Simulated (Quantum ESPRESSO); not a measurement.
# Ti2Ag in Quantum ESPRESSO: work function with PBE

Aim: the work function of Ti2Ag with PBE.

All numbers are computed with Quantum ESPRESSO 7.5; they aren't measurements. Logs are shortened: lines on timing, memory, paths and dates and some standing lists are left out, and cuts for length are marked.

### 1 The structure

The cell holds a slab with vacuum, 6 atoms: a = 2.945 Å, b = 2.945 Å, c = 24.968 Å, α = 90.00°, β = 90.00°, γ = 90.00°.

### 2 Work function, PBE

pw.in

```
&CONTROL
  calculation = 'scf'
  prefix = 'pwscf'
  outdir = './tmp'
  pseudo_dir = './pseudo'
  tprnfor = .true.
  disk_io = 'low'
/
&SYSTEM
  ibrav = 0
  celldm(1) = 8
  nat = 6
  ntyp = 2
  ecutwfc = 84
  nbnd = 56
  occupations = 'smearing'
  smearing = 'fd'
  degauss = 0.00367493
/
&ELECTRONS
  conv_thr = 6d-09
  electron_maxstep = 150
  mixing_beta = 0.3
  mixing_mode = 'local-TF'
/
ATOMIC_SPECIES
Ti    47.8670 Ti.upf
Ag   107.8682 Ag.upf
CELL_PARAMETERS alat
  0.6957329650908   0.0000000000000   0.0000000000000
  0.0000000000000   0.6957329650908   0.0000000000000
  0.0000000000000   0.0000000000000   5.8977908520911
ATOMIC_POSITIONS crystal
Ti     0.0000000000    0.0000000000    0.3003867526
Ag     0.5000000000    0.5000000000    0.3816084116
Ti     0.0000000000    0.0000000000    0.4628300705
Ti     0.5000000000    0.5000000000    0.5371699295
Ag     0.0000000000    0.0000000000    0.6183915884
Ti     0.5000000000    0.5000000000    0.6996132474
K_POINTS automatic
9 9 1 0 0 0
```

pp_density.in

```
&INPUTPP
  prefix = 'pwscf'
  outdir = './tmp'
  filplot = 'density.dat'
  plot_num = 0
/
&PLOT
  nfile = 1
  filepp(1) = 'density.dat'
  iflag = 3
  output_format = 6
  fileout = 'density.cube'
/
```

pp_potential.in

```
&INPUTPP
  prefix = 'pwscf'
  outdir = './tmp'
  filplot = 'potential.dat'
  plot_num = 11
/
&PLOT
  nfile = 1
  filepp(1) = 'potential.dat'
  iflag = 3
  output_format = 6
  fileout = 'potential.cube'
/
```

pp_elf.in

```
&INPUTPP
  prefix = 'pwscf'
  outdir = './tmp'
  filplot = 'elf.dat'
  plot_num = 8
/
&PLOT
  nfile = 1
  filepp(1) = 'elf.dat'
  iflag = 3
  output_format = 6
  fileout = 'elf.cube'
/
```

Potentials or basis: PseudoDojo 0.4.1 SR PBE standard.

The run is started by

```bash
$ OMP_NUM_THREADS=1 pw.x -in pw.in > pw.out
$ OMP_NUM_THREADS=1 pp.x -in pp_density.in > pp_density.out
$ OMP_NUM_THREADS=1 pp.x -in pp_potential.in > pp_potential.out
$ OMP_NUM_THREADS=1 pp.x -in pp_elf.in > pp_elf.out
```

pw.out:

```text
This program is part of the open-source Quantum ESPRESSO suite
     for quantum simulation of materials; please cite
[... 9 lines left out ...]
     --------------------
     sticks:   dense  smooth     PW     G-vecs:    dense   smooth      PW
     Sum         829     829    241               152039   152039   23837

     Using Slab Decomposition

     bravais-lattice index     =            0
     lattice parameter (alat)  =       8.0000  a.u.
     unit-cell volume          =    1461.6537 (a.u.)^3
     number of atoms/cell      =            6
     number of atomic types    =            2
     number of electrons       =        86.00
     number of Kohn-Sham states=           56
     kinetic-energy cutoff     =      84.0000  Ry
     charge density cutoff     =     336.0000  Ry
     scf convergence threshold =      6.0E-09
     mixing beta               =       0.3000
     number of iterations used =            8  local-TF  mixing
     Exchange-correlation= PBE
                           (   1   4   3   4   0   0   0)

     celldm(1)=   8.000000  celldm(2)=   0.000000  celldm(3)=   0.000000
     celldm(4)=   0.000000  celldm(5)=   0.000000  celldm(6)=   0.000000

     crystal axes: (cart. coord. in units of alat)
               a(1) = (   0.695733   0.000000   0.000000 )
               a(2) = (   0.000000   0.695733   0.000000 )
               a(3) = (   0.000000   0.000000   5.897791 )

     reciprocal axes: (cart. coord. in units 2 pi/alat)
               b(1) = (  1.437333  0.000000  0.000000 )
               b(2) = (  0.000000  1.437333  0.000000 )
               b(3) = (  0.000000  0.000000  0.169555 )

     PseudoPot. # 1 for Ti read from file:
     Ti.upf
     Pseudo is Norm-conserving + core correction, Zval = 12.0
     Generated using ONCVPSP code by D. R. Hamann
     Using radial grid of 1586 points,  6 beta functions with:
                l(1) =   0
                l(2) =   0
                l(3) =   1
                l(4) =   1
                l(5) =   2
                l(6) =   2

     PseudoPot. # 2 for Ag read from file:
     Ag.upf
     Pseudo is Norm-conserving + core correction, Zval = 19.0
     Generated using ONCVPSP code by D. R. Hamann
     Using radial grid of 1538 points,  6 beta functions with:
                l(1) =   0
                l(2) =   0
                l(3) =   1
                l(4) =   1
                l(5) =   2
                l(6) =   2

     atomic species   valence    mass     pseudopotential
     Ti               12.00    47.86700     Ti( 1.00)
     Ag               19.00   107.86820     Ag( 1.00)

     16 Sym. Ops., with inversion, found ( 8 have fractional translation)

   Cartesian axes

     site n.     atom                  positions (alat units)
         1        Ti     tau(   1) = (   0.0000000   0.0000000   1.7716182  )
         2        Ag     tau(   2) = (   0.3478665   0.3478665   2.2506466  )
         3        Ti     tau(   3) = (   0.0000000   0.0000000   2.7296750  )
         4        Ti     tau(   4) = (   0.3478665   0.3478665   3.1681159  )
         5        Ag     tau(   5) = (   0.0000000   0.0000000   3.6471443  )
         6        Ti     tau(   6) = (   0.3478665   0.3478665   4.1261726  )

     number of k points=    15  Fermi-Dirac smearing, width (Ry)=  0.0037
                       cart. coord. in units 2pi/alat
        k(    1) = (   0.0000000   0.0000000   0.0000000), wk =   0.0246914
        k(    2) = (   0.0000000   0.1597037   0.0000000), wk =   0.0987654
        k(    3) = (   0.0000000   0.3194073   0.0000000), wk =   0.0987654
        k(    4) = (   0.0000000   0.4791110   0.0000000), wk =   0.0987654
        k(    5) = (   0.0000000   0.6388147   0.0000000), wk =   0.0987654
        k(    6) = (   0.1597037   0.1597037   0.0000000), wk =   0.0987654
        k(    7) = (   0.1597037   0.3194073   0.0000000), wk =   0.1975309
        k(    8) = (   0.1597037   0.4791110   0.0000000), wk =   0.1975309
        k(    9) = (   0.1597037   0.6388147   0.0000000), wk =   0.1975309
        k(   10) = (   0.3194073   0.3194073   0.0000000), wk =   0.0987654
        k(   11) = (   0.3194073   0.4791110   0.0000000), wk =   0.1975309
        k(   12) = (   0.3194073   0.6388147   0.0000000), wk =   0.1975309
        k(   13) = (   0.4791110   0.4791110   0.0000000), wk =   0.0987654
        k(   14) = (   0.4791110   0.6388147   0.0000000), wk =   0.1975309
        k(   15) = (   0.6388147   0.6388147   0.0000000), wk =   0.0987654

     Dense  grid:   152039 G-vectors     FFT dimensions: (  36,  36, 288)

     Initial potential from superposition of free atoms

     starting charge      85.9927, renormalised to      86.0000

     negative rho (up, down):  2.513E-05 0.000E+00
     Starting wfcs are   60 randomized atomic wfcs

     Self-consistent Calculation

     iteration #  1     ecut=    84.00 Ry     beta= 0.30
     Davidson diagonalization with overlap
     ethr =  1.00E-02,  avg # of iterations =  2.9

     negative rho (up, down):  1.828E-08 0.000E+00

     total energy              =   -1094.48229652 Ry
     estimated scf accuracy    <      16.89230788 Ry

     iteration #  2     ecut=    84.00 Ry     beta= 0.30
     Davidson diagonalization with overlap
     ethr =  1.00E-02,  avg # of iterations =  1.0

     total energy              =   -1094.77185927 Ry
     estimated scf accuracy    <       0.83409102 Ry

     iteration #  3     ecut=    84.00 Ry     beta= 0.30
     Davidson diagonalization with overlap
     ethr =  9.70E-04,  avg # of iterations =  2.3

     total energy              =   -1094.72667079 Ry
     estimated scf accuracy    <       0.45014304 Ry

     iteration #  4     ecut=    84.00 Ry     beta= 0.30
     Davidson diagonalization with overlap
     ethr =  5.23E-04,  avg # of iterations =  2.5

     total energy              =   -1094.71399530 Ry
     estimated scf accuracy    <       0.30565668 Ry
[... 119 lines left out ...]
     total energy              =   -1094.72980736 Ry
     estimated scf accuracy    <       0.00000058 Ry

     iteration # 20     ecut=    84.00 Ry     beta= 0.30
     Davidson diagonalization with overlap
     ethr =  6.74E-10,  avg # of iterations =  3.3

     total energy              =   -1094.72980743 Ry
     estimated scf accuracy    <       0.00000002 Ry

     iteration # 21     ecut=    84.00 Ry     beta= 0.30
     Davidson diagonalization with overlap
     ethr =  2.78E-11,  avg # of iterations =  5.6

     total energy              =   -1094.72980748 Ry
     estimated scf accuracy    <       0.00000008 Ry

     iteration # 22     ecut=    84.00 Ry     beta= 0.30
     Davidson diagonalization with overlap
     ethr =  2.78E-11,  avg # of iterations =  3.9

     End of self-consistent calculation

          k = 0.0000 0.0000 0.0000 ( 19005 PWs)   bands (ev):

   -87.3264 -87.3264 -51.9979 -51.9979 -51.7192 -51.5914 -50.7830 -50.7828
   -50.7361 -50.7361 -50.7361 -50.7361 -28.4314 -28.4314 -28.1178 -27.9956
   -27.9956 -27.9956 -27.9956 -27.8396 -27.8396 -27.7435 -27.6451 -27.6451
    -1.6339  -1.3401  -0.7411  -0.7343  -0.4951  -0.2764   0.7390   0.7390
     0.7397   0.7397   0.7682   1.2671   1.2675   1.7048   3.7623   3.8649
     4.0166   4.5252   4.5375   5.2421   5.2438   5.5423   6.3094   6.3094
     6.3717   6.8987   6.8987   6.9285   6.9588   6.9588   7.4858   7.7810

          k = 0.0000 0.1597 0.0000 ( 18957 PWs)   bands (ev):

   -87.3259 -87.3259 -51.9939 -51.9939 -51.7112 -51.5911 -50.7826 -50.7825
   -50.7439 -50.7439 -50.7355 -50.7355 -28.4275 -28.4275 -28.1129 -28.0323
   -28.0323 -27.9925 -27.9925 -27.9013 -27.8306 -27.7205 -27.6784 -27.6477
    -1.3931  -1.1277  -0.6370  -0.6240  -0.3820  -0.1870   0.3820   0.5149
     0.7505   0.7519   1.1744   1.1754   1.2528   2.0208   3.8647   3.8956
     4.1037   4.6552   4.6617   5.2950   5.3023   5.6130   5.9111   6.3315
     6.4237   6.4509   6.9083   6.9666   7.1036   7.2513   7.3677   7.4452

          k = 0.0000 0.3194 0.0000 ( 18988 PWs)   bands (ev):

   -87.3246 -87.3246 -51.9836 -51.9836 -51.6896 -51.5914 -50.7817 -50.7817
   -50.7635 -50.7634 -50.7339 -50.7339 -28.4175 -28.4175 -28.1245 -28.1245
   -28.1101 -28.0140 -27.9847 -27.9847 -27.8056 -27.7503 -27.7067 -27.6563
    -0.8839  -0.7960  -0.3001  -0.0524  -0.0229   0.0235   0.0449   0.1426
     0.7780   0.7836   0.9502   0.9533   2.0332   2.7332   3.9548   4.0712
     4.3521   4.9602   4.9624   5.2426   5.2616   5.6701   5.6934   6.2616
     6.3278   6.4866   6.7331   6.7717   7.0106   7.0522   7.2842   7.2991
[... 101 lines left out ...]
          k = 0.4791 0.6388 0.0000 ( 19083 PWs)   bands (ev):

   -87.3191 -87.3191 -51.9388 -51.9388 -51.5996 -51.5884 -50.7966 -50.7966
   -50.7810 -50.7810 -50.7758 -50.7758 -28.3752 -28.3752 -28.2659 -28.2659
   -28.1931 -28.1931 -28.1464 -28.1396 -27.9279 -27.8783 -27.8111 -27.7689
    -0.5944  -0.5895  -0.3247  -0.3225  -0.0759  -0.0715   0.4005   0.4106
     1.2001   1.2008   3.3844   3.6630   3.7490   3.7664   4.2242   4.2304
     4.5485   4.9889   5.0282   5.2495   6.0770   6.2706   6.5406   6.5966
     6.7500   6.7882   7.1078   7.2123   7.6035   7.6048   8.4047   8.4811

          k = 0.6388 0.6388 0.0000 ( 19116 PWs)   bands (ev):

   -87.3181 -87.3181 -51.9313 -51.9313 -51.5881 -51.5842 -50.7956 -50.7956
   -50.7956 -50.7956 -50.7745 -50.7745 -28.3683 -28.3683 -28.2578 -28.2578
   -28.2570 -28.2570 -28.1652 -28.1627 -27.9090 -27.8628 -27.8582 -27.8146
    -0.8259  -0.8241  -0.2909  -0.2888  -0.2827  -0.2769   0.4046   0.4090
     1.7426   1.7448   3.3497   3.3986   3.8454   4.0365   4.0475   4.1292
     4.6291   4.8904   5.1875   5.3203   6.3828   6.6303   6.6650   6.7751
     7.4668   7.4808   7.5918   7.6513   8.1275   8.2305   8.6323   9.0537

     the Fermi energy is     5.2002 ev

!    total energy              =   -1094.72980750 Ry
     estimated scf accuracy    <          2.0E-09 Ry
     smearing contrib. (-TS)   =      -0.00630687 Ry
     internal energy E=F+TS    =   -1094.72350063 Ry

     The total energy is F=E-TS. E is the sum of the following terms:
     one-electron contribution =   -7236.81483478 Ry
     hartree contribution      =    3623.25870463 Ry
     xc contribution           =    -162.13186874 Ry
     ewald contribution        =    2680.96449826 Ry

     convergence has been achieved in  22 iterations

     Forces acting on atoms (cartesian axes, Ry/au):

     atom    1 type  1   force =     0.00000000    0.00000000    0.00314114
     atom    2 type  2   force =     0.00000000    0.00000000   -0.00499588
     atom    3 type  1   force =     0.00000000    0.00000000   -0.00071697
     atom    4 type  1   force =     0.00000000    0.00000000    0.00071697
     atom    5 type  2   force =     0.00000000    0.00000000    0.00499588
     atom    6 type  1   force =     0.00000000    0.00000000   -0.00314114

     Total force =     0.008407     Total SCF correction =     0.000373

=------------------------------------------------------------------------------=
   JOB DONE.
=------------------------------------------------------------------------------=
```

Run time: 10 min. Hardware: 1 thread of Arm Neoverse V1, shared host; peak memory 0.49 GiB.

Results:

| Property | Result |
| --- | --- |
| Free energy | -14894.5578 eV |
| Largest force | 0.128 eV/Å |
| Band gap on the k mesh | none (metal or under the smearing width) |
| Work function of the upper face | 3.91 eV |
| Work function of the lower face | 3.91 eV |

Forces on the atoms (eV/Å):
```
Ti   0.000  0.000  0.081
Ag   0.000  0.000 -0.128
Ti   0.000  0.000 -0.018
Ti   0.000  0.000  0.018
Ag   0.000  0.000  0.128
Ti   0.000  0.000 -0.081
```
